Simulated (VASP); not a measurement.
Here is a VASP 6.6.1 calculation.

File INCAR:

```
ALGO = Normal
EDIFF = 1E-7
ENCUT = 520
GGA = PE
ISIF = 2
ISMEAR = 0
LASPH = True
LCHARG = True
LELF = True
LREAL = False
LVHAR = True
LWAVE = False
NELM = 80
PREC = Accurate
SIGMA = 0.012
```

The input KPOINTS:

```
k-points
0
Gamma
  10 10 10
```

Contents of POSCAR:

```
SiC
1.0
    0.0000000000      2.1790000000      2.1790000000
    2.1790000000      0.0000000000      2.1790000000
    2.1790000000      2.1790000000      0.0000000000
Si C
1 1
Direct
    0.0000000000      0.0000000000      0.0000000000
    0.7500000000      0.7500000000      0.7500000000
```

Potentials or basis: VASP PAW PBE potentials, release 64 (Si, C).

Run with:

```sh
$ cat potpaw_PBE.64/Si/POTCAR potpaw_PBE.64/C/POTCAR > POTCAR
$ mpirun -np 1 vasp_std > vasp.out
```

(1) Predict the band gap on the k mesh.

(2) Predict the pressure.

## Answers

(1) 1.36 eV, indirect (least direct gap 4.54 eV).

(2) 3.2 GPa.

**What was measured.**

From “Insight into the structural, elastic and electronic properties of a new orthorhombic 6O-SiC polytype”, 2020, pmc:7200658, for a bulk crystal of SiC: band gap 2.4 eV (indirect).

A measured gap of SiC is 2.4 eV (indirect; quoted in “Insight into the structural, elastic and electronic properties of a new orthorhombic 6O-SiC polytype”, 2020, pmc:7200658); the calculated 1.36 eV misses it by -1.04 eV. The value is that of PBE on a finite k mesh, which can miss the band edges, without temperature or zero-point motion. Semilocal functionals fall short of measured gaps as a rule.

The PBE single point behind this (2 atoms in its input) took 7.6 s (wall time) on one MPI rank of Intel Xeon Platinum 8488C (Sapphire Rapids). The host was shared with other jobs, which can slow a run.
